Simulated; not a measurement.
KZnF3:

```xyz
5
Lattice="4.0500 0.0000 0.0000 0.0000 4.0500 0.0000 0.0000 0.0000 4.0500" Properties=species:S:1:pos:R:3 pbc="T T T"
Zn    2.0250    2.0250    2.0250
K     0.0000    0.0000    0.0000
F     2.0250    0.0000    2.0250
F     0.0000    2.0250    2.0250
F     2.0250    2.0250    0.0000
```

Base run:

| Item | Value |
| --- | --- |
| Program | unnamed code |
| Functional | PBE |
| Potentials or basis | all-electron LAPW, scalar-relativistic |
| Cutoff | 384 eV |
| Density cutoff | 1538 eV |
| Basis error allowed | 0.002 eV/atom |
| k mesh | 7 × 7 × 7 |
| Occupations | fermi-dirac, width 0.05 eV |
| Spin | no spin polarisation |

Its results: band gap on the k mesh 3.99 eV, indirect (least direct gap 5.68 eV); pressure 4.5 GPa.

Question: The run is repeated on the same cell with these changes: functional from PBE to r2SCAN. What comes out?

Answer: Band gap on the k mesh 4.78 eV, indirect (least direct gap 6.59 eV); pressure -0.3 GPa.

r2SCAN gives the wider gap, since meta-GGAs in the generalised Kohn-Sham scheme recover part of the derivative discontinuity.

Caveats: the mesh misses the band edges, which the band path finds closer together.

Not every run made on this cell is shown here.

Wall time of the runs with 5 atoms in the input: PBE band structure, 5.7 s; r2SCAN band structure, 6.6 s. They ran on 4 threads of Intel Xeon 6975P-C (Granite Rapids). Each time covers all that its run computed. The hosts were shared, so the times are rough. The program was a development build.
